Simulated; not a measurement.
AsP:

```
As P
1.0
     1.84263    1.06384    3.32627
    -1.84263    1.06384    3.32627
     0.00000   -2.12769    3.32627
As P
1 1
Direct
  0.77252 0.77252 0.77252
  0.22748 0.22748 0.22748
```

The cell comes from a database or a generator and needn't be the stable form of this composition.

Base run:

```yaml
Program: an electronic-structure code
Functional: PBEsol
Potentials_or_basis: all-electron LAPW, scalar-relativistic
Cutoff: 242 eV (chosen from the basis error)
Basis_error_allowed: 0.001 eV/atom
k_mesh: 9 × 9 × 9
Occupations: gaussian, width 0.02 eV
Spin: no spin polarisation
```

Its results: band gap on the k mesh none (metal or under the smearing width); pressure -3.7 GPa; largest force 0.037 eV/Å.

**Question.** The run is repeated on the same cell with these changes: functional from PBEsol to PBE; occupations from gaussian, width 0.02 eV to gaussian, width 0.05 eV. What comes out?

**Answer.** Band gap on the k mesh none (metal or under the smearing width); pressure -0.4 GPa; largest force 0.035 eV/Å.

Wall-clock times with 2 atoms in the input: PBEsol single point, 24 s; PBE single point, 28 s. They ran on one thread of Intel Xeon at 2.7 GHz. Each time covers all that its run computed. The hosts were shared with other jobs. The program was a development build.
